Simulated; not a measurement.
# Ga2AsP: a faulty run and its cure

The input below was meant for crystalline Ga2AsP, with PBEsol, plane waves and PAW.

```yaml
crystal:
  lattice:
    - [1.0398907171, 0.6003811854, 3.3958689734]
    - [-1.0398907171, 0.6003811854, 3.3958689734]
    - [0.0, -1.2007623709, 3.3958689734]
  atoms:
    - { symbol: Ga, position: [0.9975557, 0.9975557, 0.9975557] }
    - { symbol: Ga, position: [0.50249104, 0.50249104, 0.50249104] }
    - { symbol: P, position: [0.62501978, 0.62501978, 0.62501978] }
    - { symbol: As, position: [0.12493347, 0.12493347, 0.12493347] }
basis:
  ecutwfc: 420
kpoints:
  mp_grid: { grid: [12, 12, 12] }
hamiltonian:
  xc: pbesol
scf:
  occupations: { method: gaussian, width: 0.1 }
  max_iter: 91
output:
  forces: true
  stress: true
  eigenvalues: true
```

Command:

```bash
dft run input.yaml --threads 1 --pin off --max-ram 2560MiB --backend cpu --events-out ev --progress --plain --runs-dir out
```

Output, shortened (HF is the Harris–Foulkes energy, dr2 the density residual in eV):

```text
Basis set: ecut = 420 eV, 257 PW (Γ), FFT grids on a1−a3, a2−a3, a3, exchange–correlation on 30×30×50 points (8 copies of the dense FFT grid, shifted against one another)
Bands: 28, of which v1, the nominal top of the filled ones, is band 23 counted from 1 (22 counted from 0)
Symmetry: 6 space group operations
Space group: R3m (ITA 160), of the structure as read, at distance tolerance 2.3e-5 Å
k-points: 189 of 1728 (time reversal used)
PAW frozen core: Ga, regenerated for the run's functional, and the local potential with it (the file was generated under x = pbe(κ = 0.804, μ = 0.2195), c = pbe(β = 0.0667))
PAW frozen core: P, regenerated for the run's functional, and the local potential with it (the file was generated under x = pbe(κ = 0.804, μ = 0.2195), c = pbe(β = 0.0667))
PAW frozen core: As, regenerated for the run's functional, and the local potential with it (the file was generated under x = pbe(κ = 0.804, μ = 0.2195), c = pbe(β = 0.0667))
Initial density: superposition of atomic densities, corrected by the library's trained network
SCF iter   1: HF=-12829.872764 eV  Δρ=1.94e0  dr2=3.01e2
SCF iter   2: HF=-12763.095908 eV  Δρ=7.93e-1  dr2=4.94e1
SCF iter   3: HF=-12733.252547 eV  Δρ=3.60e-1  dr2=2.34e1
SCF iter   4: HF=-12726.415677 eV  Δρ=1.30e-1  dr2=2.35e0
   ...
SCF iter   9: HF=-12725.942881 eV  Δρ=3.18e-4  dr2=4.37e-6
SCF iter  10: HF=-12725.942883 eV  Δρ=8.36e-5  dr2=1.80e-7
SCF iter  11: F=-12725.942884 eV  HF=-12725.942884 eV  Δρ=2.05e-5  dr2=1.94e-8
SCF 1 converged in 11 iterations: F = -12725.942884 eV  dr2 = 1.94e-8
  Residual-converged pass: ⟨swp⟩=1.1  max |occ|·‖R‖ = 4.7e-6 eV (tolerance 6.7e-6 eV) dr2=1.94e-8  dr2_onsite=2.02e-8  max |Δocc| = 2.7e-7
SCF converged after 11 iterations
Free energy (F): -12725.942884 eV
E sigma→0 (E₀):  -12725.941138 eV
Entropy (-TS):   -0.003493 eV (-0.873 meV/atom)
Fermi energy:    73.158331 eV
--- Forces (eV/Å), atoms counted from 1 ---
  atom   1  Ga     0.00000000     0.00000000   -36.18722847
  atom   2  Ga     0.00000000    -0.00000000    42.04206557
  atom   3  P      0.00000000    -0.00000000    11.91185242
  atom   4  As     0.00000000     0.00000000   -17.76666691
--- Stress (GPa, compression-positive) ---
     6864.027747       0.000000      -0.000000
        0.000000    6864.027747       0.000000
       -0.000000       0.000000    6809.396724
  P = ⅓ Tr σ = 6845.8174 GPa (68458.174 kbar)
```

Task: What is the cause?
A. Lattice vectors converted from bohr twice
B. A relaxation cut at too few steps
C. A Hubbard U on a shell that the atom lacks
D. A key that the program doesn't know
E. Starting moments far too small

Result: A. Every length is 0.529 of its true value, so the cell is crushed to 15 % of its volume. The cure is the vectors in angstrom.

The change to the input (which also takes the smearing and iteration limit of the reference run):

```diff
 crystal:
   lattice:
-    - [1.0398907171, 0.6003811854, 3.3958689734]
-    - [-1.0398907171, 0.6003811854, 3.3958689734]
-    - [0.0, -1.2007623709, 3.3958689734]
+    - [1.965109438, 1.134556463, 6.4172648725]
+    - [-1.965109438, 1.134556463, 6.4172648725]
+    - [0.0, -2.2691129261, 6.4172648725]
 scf:
-  occupations: { method: gaussian, width: 0.1 }
-  max_iter: 91
+  occupations: { method: gaussian, width: 0.02 }
```

Result of the mended run: a pressure of -0.40 GPa, a largest force of 0.025 eV/Å, a gap on the mesh of 0.93 eV. The faulty run's energy lay 78.73 eV per atom higher.

The mended run took 46 s on 1 thread of Intel(R) Xeon(R) Platinum 8488C (Sapphire Rapids), on a shared host, peak memory 0.63 GiB.